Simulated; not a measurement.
Two-dimensional strain map in AlGaN2

Method: DFT LDA, scalar-relativistic, plane waves, PAW. Cutoff 420 eV, Γ-centred 12×12×6 k-points, Gaussian smearing of 0.05 eV. No spin polarisation. Energies are free energies at this smearing, counted from the undisturbed cell; pressure is positive in compression.

Reference structure (as given, not relaxed at this level; it stands at -5.0 GPa, and it needn't be the usual structure):

```
Al Ga N
1.0
     3.14528    0.00000    0.00000
    -1.57264    2.72389    0.00000
     0.00000    0.00000    5.09689
Al Ga N
1 1 2
Direct
  0.00000 0.00000 0.99926
  0.66667 0.33333 0.49717
  0.66667 0.33333 0.11180
  0.00000 0.00000 0.62816
```

The cell is strained by p along both x and y and by q along z, fractional coordinates fixed. Points are written (p, q).

Energy above the undisturbed cell in meV/atom (a dash: not computed):

```
 p \ q  -0.080  -0.040  0.000  0.040  0.080
-0.080   402.5   280.5  231.6  235.6  277.6
-0.040   164.7    65.1   35.7   56.8  114.0
 0.000    94.3    13.6    0.0   34.6  103.3
 0.040   141.2    77.3   77.2  122.8  200.5
 0.080   268.4   219.6  231.5  286.4  371.4
```

Pressure in GPa:

```
 p \ q  -0.080  -0.040  0.000  0.040  0.080
-0.080    73.5    55.7   42.1   31.7   23.6
-0.040    39.0    24.5   13.8    5.8   -0.2
 0.000    15.5     3.7   -5.0  -11.2  -15.7
 0.040    -0.1   -10.0  -17.1  -22.0  -25.3
 0.080   -10.3   -18.7  -24.5  -28.4  -30.9
```

Gap on the k-mesh in eV:

```csv
p \ q,-0.080,-0.040,0.000,0.040,0.080
-0.080,4.64,4.20,3.54,2.83,2.09
-0.040,4.19,3.80,3.31,2.76,2.17
0.000,3.44,3.24,2.89,2.47,2.01
0.040,2.78,2.57,2.35,2.04,1.68
0.080,2.21,1.98,1.76,1.55,1.27
```

Timing: 25 of the runs behind this (LDA single point; inputs of 4 atoms) took 1.8 to 10 s of wall time each (median 6.7 s), on 1 to 2 threads of Intel Xeon 6975P-C (Granite Rapids) or Intel Xeon Platinum 8259CL (Skylake/Cascade Lake). Launch command of the longest: `dft run input.yaml --threads 1 --pin off --max-ram 2560MiB --backend cpu --events-out ev --progress --plain --runs-dir out`. The hosts were shared with other jobs. The program was a development build.
